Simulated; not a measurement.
# SiO2: the band gap up the ladder of functionals

One table from this session's results is given with a row withheld; the runs are named, their logs left out.

Program: an electronic-structure code. PAW datasets, plane waves. No spin polarisation and no zero-point or thermal motion.

## The system as given

The cell was relaxed beforehand with r2SCAN.

Space group C222_1 (No. 20), orthorhombic; conventional cell a = 4.928 Å, b = 8.821 Å, c = 8.200 Å, 14.85 Å³ an atom. Near Si stand 4 O at 1.60–1.61 Å; near O stand 2 Si at 1.61 Å; near O stand 2 Si at 1.60 Å.

Coordinates:

```cif
data_structure
_symmetry_space_group_name_H-M 'C222_1'
_symmetry_Int_Tables_number 20
_cell_length_a 4.9284
_cell_length_b 8.8214
_cell_length_c 8.2001
_cell_angle_alpha 90.000
_cell_angle_beta 90.000
_cell_angle_gamma 90.000
_cell_volume 356.51
loop_
_atom_site_label
_atom_site_type_symbol
_atom_site_symmetry_multiplicity
_atom_site_Wyckoff_symbol
_atom_site_fract_x
_atom_site_fract_y
_atom_site_fract_z
_atom_site_occupancy
Si1 Si 8 c 0.59168 0.83617 0.56284 1
O1 O 8 c 0.34057 0.78170 0.45092 1
O2 O 4 a 0.19240 0.50000 0.50000 1
O3 O 4 b 0.00000 0.65411 0.25000 1
```

Set-up of the first run:

input.yaml

```yaml
crystal:
  lattice:
    - [4.9283600391, 0.0, -0.0229155805]
    - [0.0, 8.2001449859, 0.0]
    - [-2.4437899061, 0.0, 4.4221226697]
  atoms:
    - { symbol: Si, position: [0.5721146332, 0.9384106299, 0.3276254939] }
    - { symbol: Si, position: [0.4278853668, 0.4384106299, 0.6723745061] }
    - { symbol: Si, position: [0.2444565047, 0.0640901735, 0.6723126247] }
    - { symbol: Si, position: [0.7555434953, 0.5640901735, 0.3276873753] }
    - { symbol: O, position: [0.8776979966, 0.0503331901, 0.4365746569] }
    - { symbol: O, position: [0.1223020034, 0.5503331901, 0.5634253431] }
    - { symbol: O, position: [0.307562539, 0.0012344335, -4.41693e-05] }
    - { symbol: O, position: [0.5589143011, 0.4521819493, 0.4366553665] }
    - { symbol: O, position: [0.345864274, 0.2512506237, 0.691743322] }
    - { symbol: O, position: [0.692437461, 0.5012344335, 1.0000441693] }
    - { symbol: O, position: [0.4410856989, 0.9521819493, 0.5633446335] }
    - { symbol: O, position: [0.654135726, 0.7512506237, 0.308256678] }
kpoints:
  mp_grid: { grid: [6, 4, 6] }
  band_path:
    path:
      - [[0.0, 0.0, 0.0], [-9.837886323546e-20, 3.607718312459e-18, -0.4999999998201], [-0.3439345197888, 3.57203374957e-18, -0.3280244828906]]
      - [[-0.6560654802112, -6.806938106187e-20, 0.3280484906494], [0.0, 0.0, 0.0], [6.399715807348e-38, -0.5, -8.103876621978e-35], [-0.6560654802112, -0.5, 0.3280484906494]]
      - [[-0.3439345197888, -0.5, -0.3280244828906], [-9.837886323546e-20, -0.5, -0.4999999998201], [-9.837886323546e-20, 3.607718312459e-18, -0.4999999998201]]
      - [[0.0, 0.0, 0.0], [-0.5, 1.751982184254e-18, 1.200387937879e-05], [-0.5, -0.5, 1.200387937879e-05], [6.399715807348e-38, -0.5, -8.103876621978e-35], [-9.837886323546e-20, -0.5, -0.4999999998201]]
    npoints: 10
hamiltonian:
  xc: pbe
scf:
  occupations: { method: fermi_dirac, width: 0.02 }
  n_extra_bands: 7
output:
  forces: true
  stress: true
  eigenvalues: true
```

Steps of the session up to this table: PBE bands along the symmetry lines; Single point with r2SCAN; HSE06; Single point with PBE0.

One table of the session follows, with a row left open; its other results are not shown here.

```
 level  gap (eV)
   PBE         ?
r2SCAN      6.34
 HSE06      7.49
  PBE0      8.26
```

Estimate the missing values for PBE.

As computed: gap (eV): 5.72. In the column «gap (eV)» it is the lowest.

Meshes: PBE 6×4×6, r2SCAN 6×4×6, HSE06 4×2×4, PBE0 4×2×4

In words: PBE gives the least gap, 5.72 eV, and PBE0 the largest, 8.26 eV. Against HSE06, PBE is short by 1.77 eV, at 76 % of it, and r2SCAN 85 %. PBE0 lies 0.77 eV above HSE06, which differs from it by screening the long-range exchange.

Caveats from the session: Warnings in the runs' records: stress scf threshold loose, stress exchange threshold loose.

Wall times with 12 atoms in the input: PBE band structure, 11 s; r2SCAN single point, 14 s; PBE0 single point, 40 s; HSE06 single point, 47 s. They ran on one NVIDIA H100 GPU, with 2 threads of AMD EPYC 7R13 (Zen 3). The times give a sense of scale, and aren't a controlled comparison. The hosts were shared with other jobs. The program was a development build.
